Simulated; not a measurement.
# KNiF3 (Pm-3m): a series of runs

The runs below take KNiF3 through relaxation of cell and atoms, with LDA, PBE.

Everything below comes from runs of the program. Logs are shortened: lines on timing, memory, paths and dates and some standing lists are left out, and cuts for length are marked.

## Step 1: The crystal as given

The structure is cubic, space group Pm-3m (No. 221). Conventional cell: a = 4.000 Å, b = 4.000 Å, c = 4.000 Å, α = 90.00°, β = 90.00°, γ = 90.00°. Ni (site symmetry m-3m) is surrounded by 6 F at 2.00 Å. K (site symmetry m-3m) has 12 F at 2.83 Å as nearest neighbours. F (site symmetry 4/mmm) is surrounded by 2 Ni at 2.00 Å.

## Step 2: Relaxation of cell and atoms, LDA, collinear spin, ferromagnetic start

Contents of input.yaml:

```yaml
crystal:
  lattice:
    - [4.0, 0.0, 0.0]
    - [0.0, 4.0, 0.0]
    - [0.0, 0.0, 4.0]
  atoms:
    - { symbol: Ni, position: [0.5, 0.5, 0.5], spin: 1.0 }
    - { symbol: K, position: [0.0, 0.0, 0.0] }
    - { symbol: F, position: [0.5, 0.0, 0.5] }
    - { symbol: F, position: [0.0, 0.5, 0.5] }
    - { symbol: F, position: [0.5, 0.5, 0.0] }
hamiltonian:
  xc: lda
  pseudopotentials: { kind: paw }
magnetization:
  spin_polarized: true
kpoints:
  mp_grid: { grid: [7, 7, 7] }
scf:
  occupations: { method: fermi_dirac, width: 0.05 }
output:
  forces: true
  stress: true
  eigenvalues: true
relax:
  f_tol: 0.01
  max_steps: 40
  cell: { stress_tol: 0.05 }
```

Potentials or basis: built-in PAW.

Command:

```bash
$ dft run input.yaml --threads 2 --pin off --max-ram 5632MiB --backend cpu --events-out ev --progress --plain --runs-dir out
```

What it wrote:

```text
Warning: RAYON_NUM_THREADS=2 ignored (pool sized by the plan → 2); use --threads N
Engine: dft, x86_64-unknown-linux-gnu
Pseudopotentials: kind: paw
Pseudopotential: Ni, paw, valence charge 18, recommended cutoff 420 eV (normal), Ni.paw
Pseudopotential: K, paw, valence charge 9, recommended cutoff 420 eV (normal), K.paw
Pseudopotential: F, paw, valence charge 7, recommended cutoff 420 eV (normal), F.paw
Functional definition: SPW92
  exchange = slater_x
  correlation = pw_c
Crystal: 5 atoms, lattice volume = 64.000 Å³
Basis set: ecut = 420 eV, 1237 PW (Γ)
Bands: 30, of which v1, the nominal top of the filled ones, is band 24 counted from 1 (23 counted from 0)
Symmetry: 48 space group operations
Space group: Pm-3m (ITA 221), of the structure as read, at distance tolerance 4.0e-5 Å
Magnetic group: BNS 221.92 (UNI 1594), of the structure as read, at distance tolerance 4.0e-5 Å
k-points: 20 of 343
Non-local potential: Ni, projectors of the file, l = 0: 3, l = 1: 2, l = 2: 3, l = 3: 1
Non-local potential: K, projectors of the file, l = 0: 3, l = 1: 2, l = 2: 2
Non-local potential: F, projectors of the file, l = 0: 2, l = 1: 2, l = 2: 1
PAW form: soft (Blöchl's): semilocal exchange-correlation on the pseudo side does not see the compensation charge
PAW frozen core: Ni, regenerated for the run's functional, and the local potential with it (the file was generated under x = pbe(κ = 0.804, μ = 0.2195149727645171), c = pbe(β = 0.06672455060314922))
PAW frozen core: K, regenerated for the run's functional, and the local potential with it (the file was generated under x = pbe(κ = 0.804, μ = 0.2195149727645171), c = pbe(β = 0.06672455060314922))
PAW frozen core: F, regenerated for the run's functional, and the local potential with it (the file was generated under x = pbe(κ = 0.804, μ = 0.2195149727645171), c = pbe(β = 0.06672455060314922))
PAW one-centre angular grid: Ni, 590 points (default); XC on 64 Gauss nodes
PAW one-centre angular grid: K, 110 points (default); XC on 64 Gauss nodes
PAW one-centre angular grid: F, 110 points (default); XC on 64 Gauss nodes
Initial density: superposition of atomic densities (chi_scale 0.1, normalization cell, long waves kept (reshape's long-wave potential 0.00 eV rms))
Starting moments: Σ|m| = 1 μB on 1 of 5 sites
Initial wavefunctions: pseudopotential atomic-orbital guess
Functional: x = slater, c = lda
SCF iter   1: F=—  HF=-9661.174492 eV  |F-HF|=—  |Δ(HF+E_count)|=         —  Δρ=2.31e-1 (↑1.64e-1 ↓2.31e-1)  dr2=7.43e1  dr2_m=1.03e0  M=0.302 μB ∫|m|=0.302 μB  β_m=0.30  ethr=3.10e-3  ⟨swp⟩=6.8  Hψ=5333  notcnv=0
Mixer restart at iter 1: flushing history
preconditioner: auto → Resta (q_TF=auto, 2.601 Å⁻¹)  ε∞=5.5  [insulator: Δε(μ)=0.191 eV  Ē_g=13.452 eV  σ=0.050 eV  W_gap=0.57  n_scr=18 (ndim 8)  ℏωp=28.6 eV  f_vac=0.014  D(μ)=2.36/eV (n_scr^D=18)  ε∞_Penn≈5.5]
spin=Collinear: Resta preconditioning applied to the charge; magnetization (m = ρ↑ − ρ↓) channel mixes plain (no charge-response kernel on spin).
SCF iter   2: F=—  HF=-9654.258009 eV  |F-HF|=—  |Δ(HF+E_count)|=    6.92e0  Δρ=4.13e-2 (↑2.84e-2 ↓4.13e-2)  dr2=2.10e0  dr2_m=5.99e-2  M=0.798 μB ∫|m|=0.802 μB  β_m=0.31  ethr=3.10e-3  ⟨swp⟩=3.8  Hψ=3181  notcnv=0  defer=43
SCF iter   3: F=—  HF=-9653.457611 eV  |F-HF|=—  |Δ(HF+E_count)|=   8.00e-1  Δρ=2.85e-2 (↑2.03e-2 ↓2.85e-2)  dr2=1.22e0  dr2_m=2.79e-2  M=0.799 μB ∫|m|=0.804 μB  β_m=0.51  ethr=3.10e-3  ⟨swp⟩=2.4  Hψ=1897  notcnv=0  defer=42
SCF iter   4: F=—  HF=-9653.041549 eV  |F-HF|=—  |Δ(HF+E_count)|=   4.16e-1  Δρ=1.07e-2 (↑7.33e-3 ↓1.07e-2)  dr2=1.14e-1  dr2_m=3.67e-3  M=0.838 μB ∫|m|=0.847 μB  β_m=0.58  ethr=2.55e-3  ⟨swp⟩=3.5  Hψ=2576  notcnv=0  defer=42
[... 131 lines left out ...]
Free energy (F): -9653.162432 eV
Harris-Foulkes:  -9653.162432 eV  (|F-HF|=7.28e-12)
Internal energy: -9653.149671 eV  (E = F + TS)
E sigma→0 (E₀):  -9653.156051 eV
Entropy (-TS):   -0.012760 eV (-2.552 meV/atom)
Fermi energy:    7.669466 eV
--- Per-component energies (eV) ---
  E_band       = -591.344818
  E_kinetic    = 1148.524921
  E_local      = -7000.705332  (includes V_loc(G=0)·N_el)
  E_nonlocal   = 890.318046
  E_hartree    = 2852.988858
  E_xc         = -449.853263
  E_vxc        = -573.717807  (∫ρ·V_xc dr)
  E_paw        = -2871.520995  (= ΣΔE_a)
  E_vpaw       = -761.748892  (= ΣTr[D̂ρ^β])
  E_aug_tail   = 0.006361  (compensation charges beyond the density's cutoff)
  E_ewald      = -4223.939644
  E_core_change = 1.031376  (= ΣΔE_core)
  E_smearing   = -0.012760  (= −TS)
  E_closure    = -0.000000  (closes the sum)
  Σ components = -9653.162432   (vs F -9653.162432, Δ=0.00e0)
--- Forces (eV/Å), atoms counted from 1 ---
  atom   1  Ni     0.00000000     0.00000000    -0.00000000
  atom   2  K     -0.00000000     0.00000000    -0.00000000
  atom   3  F      0.00000000     0.00000000    -0.00000000
  atom   4  F      0.00000000     0.00000000    -0.00000000
  atom   5  F      0.00000000     0.00000000     0.00000000
  max |Σ_I F_I| component: 1.99e-29 eV/Å
--- Stress (GPa, compression-positive) ---
       -0.021972      -0.000000      -0.000000
       -0.000000      -0.021972      -0.000000
       -0.000000      -0.000000      -0.021972
  P = ⅓ Tr σ = -0.0220 GPa (-0.220 kbar)
--- Band table (eV; the first three rows and the last of 40) ---
  k-point 0 ↑: bands = ["-95.6033", "-56.4231", "-56.4231", "-56.4231", "-20.7771", "-16.0610", "-15.3170", "-15.3170", "-4.4910", "-4.4910", "-4.4910", "1.1478", "1.1478", "1.1478", "3.3011", "3.3011", "3.3011", "3.5820", "3.5820", "3.5820", "5.4896", "5.4896", "5.5633", "5.5633", "5.5633", "11.1009", "14.2285", "14.2285", "16.9611", "16.9611"]
  k-point 1 ↑: bands = ["-95.6033", "-56.4232", "-56.4231", "-56.4231", "-20.7678", "-16.0358", "-15.3403", "-15.3148", "-4.4823", "-4.4753", "-4.4753", "0.9536", "1.1626", "1.1626", "3.1798", "3.1798", "3.2470", "3.2525", "3.5083", "3.5083", "5.4900", "5.5667", "5.7295", "5.7295", "5.8464", "11.4970", "14.4247", "14.4714", "16.9998", "16.9998"]
  k-point 2 ↑: bands = ["-95.6033", "-56.4235", "-56.4230", "-56.4230", "-20.7467", "-15.9751", "-15.3961", "-15.3101", "-4.4624", "-4.4393", "-4.4393", "0.5432", "1.2001", "1.2001", "2.7544", "2.8959", "2.8959", "3.1267", "3.4096", "3.4096", "5.4909", "5.5744", "6.0457", "6.0457", "6.3858", "12.5306", "14.8841", "14.9465", "17.0787", "17.0787"]
  k-point 19 ↓: bands = ["-94.0136", "-54.8841", "-54.8840", "-54.8840", "-20.6781", "-15.3801", "-15.3331", "-15.3331", "-4.7329", "-4.7329", "-4.7008", "-0.5810", "1.3052", "1.3052", "1.8827", "1.9596", "1.9596", "3.9983", "3.9983", "4.0376", "7.4297", "7.4359", "7.4359", "9.5100", "9.5100", "14.6946", "14.8446", "14.8446", "18.1743", "18.1743"]
--- Relaxed structure (6 steps of the walk, 6 accepted, 2 SCFs on fresh bases) ---
  F+E_penalty+E_count = -9653.16243165 eV   max|allowed force component| = 5.509e-30 eV/Å   (the final SCF, on the basis selected at the relaxed cell)
  cell:  # Å, volume = 59.4724 Å³
    - [3.9033598245710155, 1.4558497534934029e-34, -2.5679065925163143e-34]
    - [4.92884781299785e-35, 3.9033598245710155, 0.0]
    - [-7.703719777548943e-34, 0.0, 3.9033598245710155]
  atoms:
    - { symbol: Ni, position: [0.5, 0.5, 0.5] }
    - { symbol: K, position: [7.08431262883613e-37, -1.6300188316790715e-37, 4.639284371062834e-37] }
    - { symbol: F, position: [0.5, 3.071958569192475e-37, 0.5] }
    - { symbol: F, position: [-4.3885122546742337e-38, 0.5, 0.5] }
    - { symbol: F, position: [0.5, 0.5, -1.6300188332132729e-37] }
```

Run time: 14 s. Hardware: 2 threads of Intel Xeon 6975P-C (Granite Rapids), shared host; peak memory 0.42 GiB.

Results:

* Free energy: -9653.1624 eV
* Relaxed volume: 11.89 Å³/atom
* Relaxed cell: a = 3.903 Å, b = 3.903 Å, c = 3.903 Å, α = 90.00°, β = 90.00°, γ = 90.00°
* Space group after relaxing (to 0.05 Å): Pm-3m (No. 221)
* Energy gained by relaxing: 18.1 meV/atom
* Ionic steps: 8
* Pressure after relaxing: 0.0 GPa
* Band gap on the k mesh: none (metal or under the smearing width)
* Net moment: 1.53 μB per cell
* Absolute moment: 1.55 μB per cell
* Site moments: Ni +1.28; K -0.00; F +0.06 μB

The path:
```
step  energy change (eV)  largest force (eV/Å)  volume (Å³)
   1              0.0000                0.0000        64.00
   2             -0.0721                0.0000        61.84
   3             -0.1060                0.0000        58.82
   4             -0.1062                0.0000        59.66
   5             -0.1058                0.0000        59.75
   6             -0.0906                0.0000        59.75
   7             -0.0925                0.0000        59.47
   8             -0.0907                0.0000        59.47
```

Final structure:
```xyz
5
Lattice="3.9034 0.0000 0.0000 0.0000 3.9034 0.0000 0.0000 0.0000 3.9034" Properties=species:S:1:pos:R:3 pbc="T T T"
Ni    1.9517    1.9517    1.9517
K     0.0000    0.0000    0.0000
F     1.9517    0.0000    1.9517
F     0.0000    1.9517    1.9517
F     1.9517    1.9517    0.0000
```

Levels at points of the mesh, in eV from the Fermi level:
Spin up:
| k point | band 22 | band 23 | band 24 | band 25 | band 26 | band 27 | band 28 | band 29 |
| --- | --- | --- | --- | --- | --- | --- | --- | --- |
| (0.00, 0.00, 0.00) | -2.18 | -2.11 | -2.11 | -2.11 | 3.43 | 6.56 | 6.56 | 9.29 |
Spin down:
```tsv
k point	band 21	band 22	band 23	band 24	band 25	band 26
(0.00, 0.00, 0.00)	-1.19	-1.19	-1.19	-0.24	-0.24	3.55
```

Caveat: the plane-wave basis is chosen anew once the cell has moved, so the energies of steps on either side of that aren't comparable; the pressure holds a Pulay correction of +0.9 GPa for the finite cutoff; a cell with one magnetic atom can't hold antiferromagnetic order, which such compounds often take; semilocal functionals often make such compounds metallic where correlation or magnetic order opens a gap, which also shifts bond lengths; the PAW data sets come from PBE, with cores solved anew for the run's functional, which leaves a small shift of forces and pressure. Zero-point motion and thermal expansion aren't in these numbers.

## Step 3: Relaxation of cell and atoms, PBE, collinear spin, ferromagnetic start

input.yaml: that of step 2 with these lines changed.

```diff
@@ -12,3 +12,3 @@
 hamiltonian:
-  xc: lda
+  xc: pbe
   pseudopotentials: { kind: paw }
```

Potentials or basis: built-in PAW.

Command:

```bash
$ dft run input.yaml --threads 2 --pin off --max-ram 5632MiB --backend cpu --events-out ev --progress --plain --runs-dir out
```

Wall time 16 s (2 threads of Intel Xeon 6975P-C (Granite Rapids), shared host); peak memory 0.44 GiB.

It converged, with:

| Quantity | Value |
| --- | --- |
| Free energy | -9805.1134 eV |
| Relaxed volume | 13.58 Å³/atom |
| Relaxed cell | a = 4.080 Å, b = 4.080 Å, c = 4.080 Å, α = 90.00°, β = 90.00°, γ = 90.00° |
| Space group after relaxing (to 0.05 Å) | Pm-3m (No. 221) |
| Energy gained by relaxing | 11.7 meV/atom |
| Ionic steps | 8 |
| Pressure after relaxing | 0.0 GPa |
| Band gap on the k mesh | 0.87 eV, indirect (least direct gap 1.12 eV) |
| Net moment | 2.00 μB per cell |
| Absolute moment | 2.03 μB per cell |
| Site moments | Ni +1.69; K -0.00; F +0.08 μB |

The path:
| step | energy change (eV) | largest force (eV/Å) | volume (Å³) |
| --- | --- | --- | --- |
| 1 | 0.0000 | 0.0000 | 64.00 |
| 2 | -0.0369 | 0.0000 | 66.01 |
| 3 | -0.0413 | 0.0000 | 67.41 |
| 4 | -0.0410 | 0.0000 | 67.50 |
| 5 | -0.0579 | 0.0000 | 67.50 |
| 6 | -0.0572 | 0.0000 | 67.86 |
| 7 | -0.0570 | 0.0000 | 67.90 |
| 8 | -0.0585 | 0.0000 | 67.90 |

Final structure:
```
Ni K F
1.0
     4.07975    0.00000    0.00000
     0.00000    4.07975    0.00000
     0.00000    0.00000    4.07975
Ni K F
1 1 3
Direct
  0.50000 0.50000 0.50000
  0.00000 0.00000 0.00000
  0.50000 0.00000 0.50000
  0.00000 0.50000 0.50000
  0.50000 0.50000 0.00000
```

Levels at points of the mesh, in eV from the valence-band top:
Spin up:
```csv
k point,band 23,band 24,band 25,band 26,band 27,band 28
"(0.00, 0.00, 0.00)",-1.75,-1.75,-1.75,3.70,7.82,7.82
```
Spin down:
| k point | band 21 | band 22 | band 23 | band 24 | band 25 | band 26 |
| --- | --- | --- | --- | --- | --- | --- |
| (0.00, 0.00, 0.00) | -0.75 | -0.75 | -0.75 | 0.87 | 0.87 | 3.90 |

Caveat: odd divisions of the mesh miss points on the zone boundary, where band edges often lie, so the gap on the mesh can be too wide; the plane-wave basis is chosen anew once the cell has moved, so the energies of steps on either side of that aren't comparable; the pressure holds a Pulay correction of +0.5 GPa for the finite cutoff; a cell with one magnetic atom can't hold antiferromagnetic order, which such compounds often take.
